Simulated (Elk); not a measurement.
## Density of states of MnPd

```cif
data_structure
_symmetry_space_group_name_H-M 'P 1'
_symmetry_Int_Tables_number 1
_cell_length_a 3.1101
_cell_length_b 3.1101
_cell_length_c 3.1101
_cell_angle_alpha 90.000
_cell_angle_beta 90.000
_cell_angle_gamma 90.000
_cell_volume 30.08
loop_
_atom_site_label
_atom_site_type_symbol
_atom_site_fract_x
_atom_site_fract_y
_atom_site_fract_z
_atom_site_occupancy
Mn1 Mn 0.00000 0.00000 0.00000 1
Pd1 Pd 0.50000 0.50000 0.50000 1
```

The runs use the primitive cell with vectors (3.110, 0.000, 0.000), (0.000, 3.110, 0.000), (0.000, 0.000, 3.110) Å, to which the k mesh refers.

The cell is the one relaxed in the Materials Project (mp-1902), not relaxed further here; entries there can be hypothetical.

Runs of this kind can end on a higher state of the open shell or of the magnetic order, so this needn't be the ground state of the method.

The calculation used DFT, PBE, all-electron APW+lo, Dirac cores, scalar-relativistic bands in Elk 11.2.3 with local patches.

The runs use a Γ-centred 9×9×9 k mesh, Fermi–Dirac smearing of 0.0272 eV, R·Kmax = 8 on the mean sphere radius, lmax = 10, spin-polarised from start moments Mn1 up, ending with a cell moment of 4.34 μB; no run of a second program bears this one out, and levels, gaps and moments can depend on Elk's basis and start.

States per eV and cell, averaged over 0.6 eV, from -5.5 to 3.5 eV, with energies (bin centres) from the Fermi level; empty bins are left out. The partial columns, the largest 3 alone, are parts inside the muffin-tin spheres by angular momentum, or the part between the spheres (interstitial), summed over atoms of an element and both spins.

| E (eV) | spin-up | spin-down | Pd d | Mn d | interstitial |
| --- | --- | --- | --- | --- | --- |
| -5.3 | 1.17 | 0.33 | 0.53 | 0.19 | 0.49 |
| -4.8 | 1.85 | 1.02 | 1.34 | 0.49 | 0.74 |
| -4.2 | 2.23 | 1.72 | 2.28 | 0.73 | 0.75 |
| -3.6 | 2.26 | 2.02 | 2.50 | 0.87 | 0.71 |
| -3.0 | 1.75 | 2.07 | 2.32 | 0.78 | 0.54 |
| -2.4 | 1.49 | 1.68 | 1.70 | 0.94 | 0.38 |
| -1.9 | 3.79 | 0.63 | 1.61 | 2.33 | 0.35 |
| -1.3 | 2.26 | 0.42 | 1.00 | 1.30 | 0.25 |
| -0.7 | 0.87 | 0.21 | 0.36 | 0.49 | 0.14 |
| -0.1 | 0.25 | 0.71 | 0.30 | 0.36 | 0.18 |
| 0.5 | 0.28 | 1.49 | 0.37 | 0.88 | 0.33 |
| 1.0 | 0.33 | 2.33 | 0.35 | 1.71 | 0.41 |
| 1.6 | 0.30 | 1.77 | 0.22 | 1.48 | 0.25 |
| 2.2 | 0.27 | 1.76 | 0.22 | 1.52 | 0.19 |
| 2.8 | 0.25 | 0.48 | 0.09 | 0.39 | 0.14 |
| 3.3 | 0.22 | 0.50 | 0.08 | 0.34 | 0.16 |

**Question.** Which of the resolved shells contributes most within 0.3 eV of the Fermi level?

**Answer.** Mn d, with 38 % of all states there; Pd d follows with 29 %.

**Question.** Where is the centre of the filled Pd d states between -15 eV and the top of the filled states?

**Answer.** -3.16 eV from the Fermi level.

Cost: the Elk run behind this (2 atoms in its input) took 2.1 min (wall time) on one thread (processor not recorded).
